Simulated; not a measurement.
## Choice of functional: CuCl

```
CELL_PARAMETERS angstrom
0.00000 2.55590 2.55590
2.55590 0.00000 2.55590
2.55590 2.55590 0.00000
ATOMIC_POSITIONS crystal
Cu 0.00000 0.00000 0.00000
Cl 0.50000 0.50000 0.50000
```

Atom numbers follow the list: Cu1, Cl2.

The conventional cell has a = 5.112 Å, b = 5.112 Å, c = 5.112 Å, α = 90.00°, β = 90.00°, γ = 90.00°. Cu (atom 1) is surrounded by 6 Cl at 2.56 Å. Cl (atom 2) has 6 Cu at 2.56 Å as nearest neighbours.

Structure from Materials Project entry mp-571386 (possibly hypothetical), not relaxed further.

One fixed cell is solved with several functionals by full-potential LAPW, scalar-relativistically. A positive pressure means that the functional wants a larger cell.

Numerical set-up: a Γ-centred 9×9×9 k mesh, Fermi–Dirac smearing of 0.02 eV, basis error target 0.5 meV/atom, no spin polarisation.

Gaps under 0.4 eV may close at points that the mesh misses.

(1) One of the runs gave P (GPa) = -7.41, gap over the k mesh and a high-symmetry path (eV) = 0.19, lowest level at Γ above −25 eV, from the valence-band top or, without a gap, the Fermi level (eV) = -17.04. Which setting was it?
A. r²SCAN
B. PBEsol
C. PBE
D. LDA

Results:

(1) D. The full set:
```
setting  P (GPa)  gap over the k mesh and a high-symmetry path (eV)  lowest level at Γ above −25 eV, from the valence-band top or, without a gap, the Fermi level (eV)
 r²SCAN    -1.20                                               0.85                                                                                             -18.05
    LDA    -7.41                                               0.19                                                                                             -17.04
 PBEsol    -4.09                                               0.20                                                                                             -17.19
    PBE     0.95                                               0.31                                                                                             -17.25
```

Run times: 4 timed runs behind this (inputs of 2 atoms) took 7.1 to 8 s of wall time each, on one thread of Intel Xeon 6975P-C (Granite Rapids), where recorded. Launch command of the longest: `dft run input.yaml --threads 1 --pin off --max-ram 2048MiB --backend cpu --events-out ev --progress --plain --runs-dir out`. Some hosts were shared, and the program was a development build.
